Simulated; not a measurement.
# GaP: energy along a strain

GaP, F-43m, a = 5.451 Å. The program: r2SCAN, PAW, 500 eV, Γ-centred 8×8×8 mesh on 2 atoms, Gaussian smearing 0.05 eV; no spin polarisation. Cell vectors (Å): 0.000 2.725 2.725; 2.725 0.000 2.725; 2.725 2.725 0.000. The cell is strained by x per cent times the pattern (0 0 0 1 0 0) in the order xx yy zz yz xz xy (engineering shears), with fractional coordinates held. y is the free energy over the start, V0 = 20.240 Å³/atom. Symmetry makes y even in x.

| x (%) | y (meV/atom) |
| --- | --- |
| -6.00 | 21.55 |
| -3.00 | 5.37 |
| 0.00 | 0.00 |
| 0.75 | 0.34 |
| 1.50 | 1.34 |
| 2.25 | 3.02 |
| 3.75 | ? |
| 4.50 | 12.10 |
| 5.25 | 16.48 |

Problem. Fit y = c2 x² + c4 x⁴ to the other rows, get the stiffness along the pattern, and predict the missing energy.

Solution. Least squares on the rows shown. y = 0.59603 x² + 7.0975×10⁻⁵ x⁴. The clamped-ion stiffness p·C·p = 2 × 5.960 eV × 160.2 / 20.240 Å³ = 94 GPa, which is C44 in these axes. At x = 3.75 the fit asked for gives 8.40 meV/atom. The run gave 8.40 meV/atom, the same to the digits shown.

The energy rises almost purely quadratically with shear. The quartic term is a minor correction even at the largest strain, so the predicted point, which lies inside the fitted range, tests smooth interpolation more than the anharmonic coefficient.

The resistance comes from the directional sp3 bonds. A yz shear lengthens two of the four bonds around each atom and shortens the other two, while also distorting the tetrahedral angles. In the real crystal the Ga and P sublattices shift against each other along x, relieving much of the bond stretching in exchange for additional, softer angle bending. With that shift blocked, 94 GPa is an upper bound on the relaxed C44 within the same functional. It lies well above the measured constant of GaP, as expected, and the missing internal relaxation is probably the main cause, so the gap should not be read as a failure of the functional. Positive curvature here does not by itself establish mechanical stability, which also depends on the relaxed response and on the other independent strains.

Cost: 9 of the runs behind this (r2SCAN single point; inputs of 2 atoms) took 2.8 to 25 s of wall time each (median 21 s), on 1 to 2 threads of Arm Neoverse V1 or Intel Xeon at 2.5 GHz (Skylake/Cascade Lake). Launch command of the longest: `dft run input.yaml --threads 1 --pin off --max-ram 2560MiB --backend cpu --events-out ev --progress --plain --runs-dir out`. The hosts were shared, so the times are rough. The program was a development build.
